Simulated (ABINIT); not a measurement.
Here is an ABINIT 10.8.3 (patched build) calculation.

File run.abi:

```
# Pseudopotentials
pp_dirpath "./"
pseudos "Rh.GGA_PBE-JTH.xml, Mn.GGA_PBE-JTH.xml"

# Structure
acell 3*1.0 Angstrom
rprim
     3.0440000000     0.0000000000     0.0000000000
     0.0000000000     3.0440000000     0.0000000000
     0.0000000000     0.0000000000     3.0440000000
ntypat 2
znucl 45 25
natom 2
typat 1 2
xred
     0.5000000000     0.5000000000     0.5000000000
     0.0000000000     0.0000000000     0.0000000000

# Plane-wave basis
ecut 707.496042 eV
pawecutdg 48.0
pawxcdev 0

# k points
kptopt 1
ngkpt 9 9 9
nshiftk 1
shiftk 0.0 0.0 0.0

# Exchange and correlation
ixc 11

# Bands and occupations
nband 22
occopt 3
tsmear 0.00183747

# Spin
nsppol 2
spinat
     0.0000000000     0.0000000000     0.6000000000
     0.0000000000     0.0000000000    -2.0000000000

# SCF cycle
nstep 100
tolvrs 1.0e-9

# Output
iomode 3
prtwf 0
prtden 0
prteig 0
prtebands 0
```

Potentials or basis: JTH PAW PBE v2.0.

The run is started by

```sh
$ abinit run.abi > log 2>&1
```

Question: What does it give for the net moment?

Answer: -4.08 μB per cell.

Question: What does it give for the band gap on the k mesh?

Answer: None (metal or under the smearing width).

Question: What does it give for the pressure?

Answer: -1.7 GPa.

Caveat: small starting moments can end in a higher magnetic state in this program.

Time and hardware: the PBE single point behind this (2 atoms in its input) took 2 min (wall time) on one thread of Arm Neoverse V2. The host was shared with other jobs.
